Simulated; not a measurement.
YbS: convergence with k mesh

Input of the first run (k mesh 3 × 3 × 3); the others differ in this setting and in those tied to it:

Contents of input.yaml:

```yaml
crystal:
  lattice:
    - [0.0, 2.8385, 2.8385]
    - [2.8385, 0.0, 2.8385]
    - [2.8385, 2.8385, 0.0]
  atoms:
    - { symbol: Yb, position: [0.5, 0.5, 0.5], spin: 1.0 }
    - { symbol: S, position: [0.0, 0.0, 0.0] }
hamiltonian:
  xc: pbe
  pseudopotentials: { kind: paw }
magnetization:
  spin_polarized: true
kpoints:
  mp_grid: { grid: [3, 3, 3] }
scf:
  occupations: { method: gaussian, width: 0.05 }
output:
  forces: true
  stress: true
  eigenvalues: true
```

Potentials or basis: built-in PAW.

Command:

```sh
$ dft run input.yaml --threads 2 --pin off --max-ram 5632MiB --backend cpu --events-out ev --progress --plain --runs-dir out
```

Hardware: 2 threads of AMD EPYC 7R13 Processor (Zen 3), with other jobs on the host.

Q: The values tried are 3 × 3 × 3, 4 × 4 × 4, 5 × 5 × 5, 6 × 6 × 6, 7 × 7 × 7, 9 × 9 × 9, 11 × 11 × 11, 13 × 13 × 13, loosest first. From which on does the energy stay within 1 meV/atom of the tightest run that finished?

A: From 5 × 5 × 5 on.

```csv
k mesh,"energy less the tightest run, at zero smearing (meV/atom)",pressure (GPa),absolute moment (μB),SCF cycles,CPU time (s),peak memory (GiB)
3 × 3 × 3,57.22,-2.39,0.19,13,1.2,0.35
4 × 4 × 4,2.60,-2.78,0.00,12,1.6,0.35
5 × 5 × 5,0.24,-2.98,0.02,18,4.3,0.36
6 × 6 × 6,0.60,-2.75,0.00,15,2.9,0.36
7 × 7 × 7,-0.63,-2.76,0.00,13,3,0.37
9 × 9 × 9,-0.06,-2.76,0.00,13,4.5,0.39
11 × 11 × 11,-0.10,-2.77,0.00,12,6.5,0.43
13 × 13 × 13,0.00,-2.76,0.00,12,8.8,0.44
```

Against the tightest run, the pressure stays within 0.1 GPa from 6 × 6 × 6 on; the absolute moment stays within 0.02 μB from 6 × 6 × 6 on. Meshes of other sizes hit other points, so gaps and Fermi surfaces needn't settle smoothly. The tightest run that finished is the yardstick and may itself not be fully converged.

Caveat, for the tightest run too: spin-orbit coupling is left out, which moves the levels of the heavy elements; without U or exact exchange the f levels are misplaced, which can shift volumes; the starting moments weren't kept. The state reached can hang on the start; a lower one may exist.
